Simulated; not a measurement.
SiS2: the gap under strain

SiS2, I-42d, a = 5.500 Å, c = 8.608 Å. The structure is a COD entry; whether it is the stable form wasn't checked. The program: PBEsol, PAW, 420 eV, Γ-centred 4×4×4 mesh on 12 atoms, Gaussian smearing 0.02 eV; no spin polarisation. Series: equal strain along all axes, cell held, atoms relaxed; x is the strain in per cent. The gap is sought over the whole zone.

| x (%) | gap y (eV) |
| --- | --- |
| -4.5 | ? |
| -3.0 | 2.441 |
| -1.5 | 2.684 |
| 0.0 | 2.898 |
| 1.5 | 3.085 |
| 3.0 | 3.168 |
| 4.5 | 3.163 |

Task: Fit y = E0 + c1 x + c2 x² to the other rows, give the deformation potential for this strain, and predict the missing gap.

Result: Least squares on the rows shown. y = 2.9155 + 0.12098 x − 0.014000 x². The deformation potential is 100 c1 = 12.10 eV per unit strain of each axis, or a third of that, 4.03 eV, as the usual dE_g/d ln V. With a term in x³ added, the coefficient of x becomes 0.1349, 12 % more, which shows how far this figure hangs on the form. At x = -4.5 the fit asked for gives 2.088 eV. The run gave 2.125 eV, so the fit is 0.037 eV too low, 3.5 % of the span of the series, against an rms of 0.017 eV on the fitted rows. The row lies outside the fitted range. With a term in x³ added, a fit to the same known rows predicts 2.210 eV, which misses by about as much or more on the other side: the known rows don't fix the higher terms. Also, a band edge changes its point in the zone among the fitted rows, which can bend the series.

Semilocal functionals give gaps under the measured ones; changes of the gap mostly carry over better.

Cost: 14 of the runs behind this (inputs of 12 atoms) took 9 to 77 s of wall time each (median 49 s), on one thread of Intel Xeon Platinum 8488C (Sapphire Rapids). Among them: PBEsol single point, 9 s; PBEsol relaxation (6 runs), 30 to 43 s each. Launch command: `dft run input.yaml --threads 1 --pin off --max-ram 2560MiB --backend cpu --events-out ev --progress --plain --runs-dir out`. This isn't a like-for-like benchmark. The hosts were shared, and the program was a development build.
